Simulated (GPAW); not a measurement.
# Te2W (P6_3/mmc) in GPAW: reference runs

Aim: a first look at Te2W with PBE, on the cell as given.

All numbers are computed with GPAW 26.7.0; they aren't measurements. Logs are shortened: lines on timing, memory, paths and dates and some standing lists are left out, and cuts for length are marked. The log counts tension as positive stress, the text compression.

## Step 1: Starting point

It takes space group P6_3/mmc (No. 194, hexagonal). Conventional cell: a = 3.562 Å, b = 3.562 Å, c = 14.847 Å, α = 90.00°, β = 90.00°, γ = 120.00°. W (site symmetry -6m2) is surrounded by 6 Te at 2.73 Å. Te (site symmetry 3m) is surrounded by 3 W at 2.73 Å.

Measurements of this composition are mostly on another form, of space group No. 31.

## Step 2: Single point, PBE

run.py reads:

```python
from ase import Atoms
from ase.dft.bandgap import bandgap
from ase.io import write
from ase.units import Bohr, GPa
from gpaw import GPAW, PW
from gpaw.elf import elf_from_dft_calculation

atoms = Atoms(['W', 'W', 'Te', 'Te', 'Te', 'Te'],
              cell=[[3.5615466478, 0.0, 0.0],
                    [-1.7807733239, 3.0843898738, 0.0],
                    [0.0, 0.0, 14.8472257]],
              scaled_positions=[[0.6666666667, 0.3333333333, 0.75],
                                [0.3333333333, 0.6666666667, 0.25],
                                [0.3333333333, 0.6666666667, 0.6291849],
                                [0.6666666667, 0.3333333333, 0.3708151],
                                [0.6666666667, 0.3333333333, 0.1291849],
                                [0.3333333333, 0.6666666667, 0.8708151]],
              pbc=True)

calc = GPAW(mode=PW(600),
            xc='PBE',
            kpts={'size': (9, 9, 2), 'gamma': True},
            occupations={'name': 'fermi-dirac', 'width': 0.05},
            nbands=46,
            convergence={'density': 1e-05, 'energy': 1e-05},
            maxiter=150,
            txt='gpaw.txt')
atoms.calc = calc
energy = atoms.get_potential_energy()
forces = atoms.get_forces()
stress = atoms.get_stress()
calc.write('gs.gpw')
write('result.traj', atoms)
print(f'Energy: {energy:.6f} eV')
print('Forces (eV/A):')
print(forces.round(4))
print('Stress (GPa):', (stress / GPa).round(3))
print('Fermi level:', round(calc.get_fermi_level(), 4), 'eV')
print(f'Gap: {bandgap(calc)[0]:.4f} eV, direct: {bandgap(calc, direct=True)[0]:.4f} eV')

# fields on the real-space grid
write('density.cube', atoms, data=calc.get_pseudo_density() * Bohr**3)
write('potential.cube', atoms, data=calc.get_electrostatic_potential())
write('elf.cube', atoms, data=elf_from_dft_calculation(calc).data)
```

Potentials or basis: GPAW PAW data sets (gpaw-data 1.2.1), pw.

Run with:

```sh
$ OMP_NUM_THREADS=1 python run.py
```

gpaw.txt:

```text
__  _  _
 | _ |_)|_||  |
 |__||  | ||/\| - 26.7.0

Input parameters:
  mode=PW(ecut=600.0),
  convergence={'density': 1e-05, 'energy': 1e-05},
  kpts=MonkhorstPack(size=(9, 9, 2), gamma=True),
  maxiter=150,
  nbands=46,
  occupations=Occupations(name='fermi-dirac', width=0.05),
  xc=XC(name='PBE')

Diagonalizing LCAO Hamiltonian
Converting LCAO to pw mode

        Te

           W

        Te

           Te

        W

           Te

Atoms  # Å, Bohr magnetons
|   | symbol |         x |        y |         z |    initial magnetic moments |
|---|--------|-----------|----------|-----------|-----------------------------|
| 0 |      W |  1.780773 | 1.028130 | 11.135419 | ( 0.0000,  0.0000,  0.0000) |
| 1 |      W | -0.000000 | 2.056260 |  3.711806 | ( 0.0000,  0.0000,  0.0000) |
| 2 |     Te | -0.000000 | 2.056260 |  9.341650 | ( 0.0000,  0.0000,  0.0000) |
| 3 |     Te |  1.780773 | 1.028130 |  5.505575 | ( 0.0000,  0.0000,  0.0000) |
| 4 |     Te |  1.780773 | 1.028130 |  1.918037 | ( 0.0000,  0.0000,  0.0000) |
| 5 |     Te | -0.000000 | 2.056260 | 12.929188 | ( 0.0000,  0.0000,  0.0000) |

Unit cell  # Å
| periodic |         x |        y |         z |   lengths |     angles |
|----------|-----------|----------|-----------|-----------|------------|
|      yes |  3.561547 | 0.000000 |  0.000000 |  3.561547 |  90.000000 |
|      yes | -1.780773 | 3.084390 |  0.000000 |  3.561547 |  90.000000 |
|      yes |  0.000000 | 0.000000 | 14.847226 | 14.847226 | 120.000000 |

Number of symmetries: 12
Symmetry operations  # r_c * U_cc + t_c -> r_c
|    | kind |            matrix            |
|----|------|------------------------------|
|  0 |  σ   |  1, 1, 0,  0,-1, 0,  0, 0, 1 |
|  1 |  S6  |  1, 1, 0, -1, 0, 0,  0, 0,-1 |
|  2 |  E   |  1, 0, 0,  0, 1, 0,  0, 0, 1 |
|  3 |  C2  |  1, 0, 0, -1,-1, 0,  0, 0,-1 |
|  4 |  C2  |  0, 1, 0,  1, 0, 0,  0, 0,-1 |
|  5 |  C3  |  0, 1, 0, -1,-1, 0,  0, 0, 1 |
|  6 |  S6  |  0,-1, 0,  1, 1, 0,  0, 0,-1 |
|  7 |  σ   |  0,-1, 0, -1, 0, 0,  0, 0, 1 |
|  8 |  σ   | -1, 0, 0,  1, 1, 0,  0, 0, 1 |
|  9 |  i   | -1, 0, 0,  0,-1, 0,  0, 0,-1 |
| 10 |  C3  | -1,-1, 0,  1, 0, 0,  0, 0, 1 |
| 11 |  C2  | -1,-1, 0,  0, 1, 0,  0, 0,-1 |

BZ-sampling:
  Number of BZ points: 162
  Number of IBZ points: 24

  Monkhorst-Pack size: [9, 9, 2]
  Monkhorst-Pack shift: [0.0, 0.0, 0.25]

K-points  # in reciprocal-cell coordinates
|     |                                coordinates |     weight |
|-----|--------------------------------------------|------------|
|   0 | (  0.00000000,   0.00000000,   0.00000000) | 0.00617284 |
|   1 | (  0.00000000,   0.00000000,   0.50000000) | 0.00617284 |
|   2 | (  0.11111111,   0.00000000,   0.00000000) | 0.03703704 |
|   3 | (  0.11111111,   0.00000000,   0.50000000) | 0.03703704 |
|   4 | (  0.22222222,  -0.11111111,   0.00000000) | 0.03703704 |
|   5 | (  0.22222222,  -0.11111111,   0.50000000) | 0.03703704 |
|   6 | (  0.22222222,   0.00000000,   0.00000000) | 0.03703704 |
|   7 | (  0.22222222,   0.00000000,   0.50000000) | 0.03703704 |
|   8 | (  0.33333333,  -0.11111111,   0.00000000) | 0.07407407 |
|   9 | (  0.33333333,  -0.11111111,   0.50000000) | 0.07407407 |
| ... |                                            |            |
|  23 | (  0.44444444,   0.44444444,   0.50000000) | 0.03703704 |

Plane wave coefficients: 5505
Cutoff: 600.0 eV

Spin-components: 1 (collinear spins)
Bands:           46
Projectors:      32
Spin-degeneracy: 2
Datatype:        complex128

Parallelization:
  kpt:    1
  domain: 1
  band:   1

Density:
  Valence electrons: 52.0
  Components: 1
  Grid points: [21 21 84]
  Charge: 0.0  # |e|

Potential:
  Grid points: [21 21 84]

species:
  W:
    name:    Tungsten
    Z:       74.0
    valence: 14
    core:    60
    charge:  0.0  # [|e|]
    compensation charges:
      type: gauss
      rc: 0.40  # [Å]
      lmax: 2
    cutoffs:
      filter: 2.36  # [Å]
      core: 3.02  # [Å]
    projectors
    | kind |    occ | energy [eV] | rcut [Å] |
    |------|--------|-------------|----------|
    |   5s |  2.000 |     -78.830 |    1.344 |
    |   6s |  2.000 |      -5.697 |    1.344 |
    |   5p |  6.000 |     -43.233 |    1.355 |
    |   6p |  0.000 |      -1.367 |    1.355 |
    |   5d |  4.000 |      -4.494 |    1.228 |
    |    d |        |      22.717 |    1.228 |

    Using partial waves for W as LCAO basis

  Te:
    name:    Tellurium
    Z:       52.0
    valence: 6
    core:    46
    charge:  0.0  # [|e|]
    compensation charges:
      type: gauss
      rc: 0.36  # [Å]
      lmax: 2
    cutoffs:
      filter: 2.09  # [Å]
      core: 3.17  # [Å]
    projectors
    | kind |    occ | energy [eV] | rcut [Å] |
    |------|--------|-------------|----------|
    |   5s |  2.000 |     -15.089 |    1.180 |
    |   5p |  4.000 |      -5.955 |    1.196 |
    |    s |        |      12.123 |    1.180 |
    |    p |        |      21.256 |    1.196 |
    |    d |        |       0.000 |    1.238 |

    Using partial waves for Te as LCAO basis

Reference energy: -1616706.077045  # eV

eigensolver:
  PPCG
  Converge bands: occupied
  niter=2

density mixing:
  MSR1-Mixer
  Pratt-step length: 0.05
  Maximum mixing coefficient: 0.75
  Old densities: 10
  SVD Regularization: 0.005
  Good broyden scale: 1.0
  Trust region scale: 1.0
  Backstep threshold: 4.0
  History deletion threshold: 6.0
  Fourier metric: weight=20.0, sigma=0.015

occupation numbers:
  Fermi-Dirac:
    width: 0.0500  # eV

poisson solver:
  ecut: 4800.0  # eV

xc functional:
  name: PBE with 2 nearest neighbor stencil

convergence criteria:
[... 6 lines left out ...]
|iter     | |      energy | eigst |  dens |
|---------|-|-------------|-------|-------|
|iter:   1| |  -36.800038 | +0.26 |       |
|iter:   2| |  -36.863563 | -1.80 | -1.24 |
|iter:   3| | -874.031865 | +1.63 | -1.23 |
|iter:   4| |  -22.760758 | +1.40 | +0.16 |
|iter:   5| |  -37.053953 | +0.09 | -1.02 |
|iter:   6| |  -36.779823 | -1.67 | -1.33 |
|iter:   7| |  -36.743302 | -2.52 | -1.54 |
|iter:   8| |  -36.546760 | -3.09 | -1.62 |
|iter:   9| |  -36.483832 | -3.00 | -1.87 |
|iter:  10| |  -36.486586 | -4.41 | -2.65 |
|iter:  11| |  -36.483950 | -4.82 | -2.53 |
|iter:  12| |  -36.483807 | -5.75 | -3.10 |
|iter:  13| |  -36.483758c| -6.63 | -3.37 |
|iter:  14| |  -36.483745c| -6.99 | -3.70 |
|iter:  15| |  -36.483744c| -7.83c| -4.32 |
|iter:  16| |  -36.483744c| -8.88c| -5.58c|

Converged in 16 steps
Energy contributions relative to reference atoms: (reference = -1616706.077045)

Energy contributions:
  Kinetic:          42.096990
  Coulomb:         -42.266334
  Zero:              0.348785
  External:          0.000000
  Xc:              -36.663182
  Entropy:          -0.000005
  Spinorbit:         0.000000
  ----------------------------
  Free energy:     -36.483747
  Extrapolated:    -36.483744

dipole moment: (-0.000097, -0.000169, -0.000812)  # |e|*Ang

Fermi level: 7.827
Eigenvalues  # (at kpt = [0.000, 0.000, 0.000])
| band index |      eig [eV] | occ [0-2] |
|------------|---------------|-----------|
|          0 |       -66.409 |     2.000 |
|        ... |               |           |
|         18 |         5.419 |     2.000 |
|         19 |         6.347 |     2.000 |
|         20 |         6.347 |     2.000 |
|         21 |         6.364 |     2.000 |
|         22 |         6.364 |     2.000 |
|         23 |         6.436 |     2.000 |
[... 8 lines left out ...]
|         32 |        10.709 |     0.000 |
|         33 |        10.709 |     0.000 |
|        ... |               |           |
|         45 |        17.946 |     0.000 |

Gap: 0.951 eV
Transition (v -> c):
  (s=0, k=12, n=25, [0.33, 0.33, 0.00]) -> (s=0, k=12, n=26, [0.33, 0.33, 0.00])
No difference between direct/indirect transitions

Forces  # eV/Ang
|        x |        y |        z |
|----------|----------|----------|
|  0.00000 |  0.00000 | -0.00004 |  # W    0
| -0.00000 |  0.00000 |  0.00004 |  # W    1
|  0.00000 |  0.00000 | -0.20504 |  # Te   2
| -0.00000 | -0.00000 |  0.20504 |  # Te   3
|  0.00000 |  0.00000 | -0.20513 |  # Te   4
|  0.00000 |  0.00000 |  0.20513 |  # Te   5

Stress tensor  # eV/Ang^3
|         x |         y |         z |
|-----------|-----------|-----------|
| -0.001315 | -0.000000 |  0.000000 |
| -0.000000 | -0.001315 |  0.000000 |
|  0.000000 |  0.000000 | -0.010483 |

# Writing to gs.gpw (mode='')
```

Wall time 2.9 min (1 thread of Arm Neoverse V2, shared host); peak memory 0.32 GiB.

What came out:

| Quantity | Value |
| --- | --- |
| Free energy | -36.4837 eV |
| Pressure | 0.7 GPa |
| Largest force | 0.205 eV/Å |
| Band gap on the k mesh | 0.95 eV, direct |

Forces on the atoms (eV/Å):
```
W    0.000  0.000  0.000
W    0.000  0.000  0.000
Te   0.000  0.000 -0.205
Te   0.000  0.000  0.205
Te   0.000  0.000 -0.205
Te   0.000  0.000  0.205
```

Caveat: spin-orbit coupling is left out, which moves the levels of the heavy elements; an odd mesh through Γ misses points on the zone boundary, where band edges often lie; this functional lacks dispersion, which binds the layers, so the pressure and a relaxed spacing across them are unreliable.
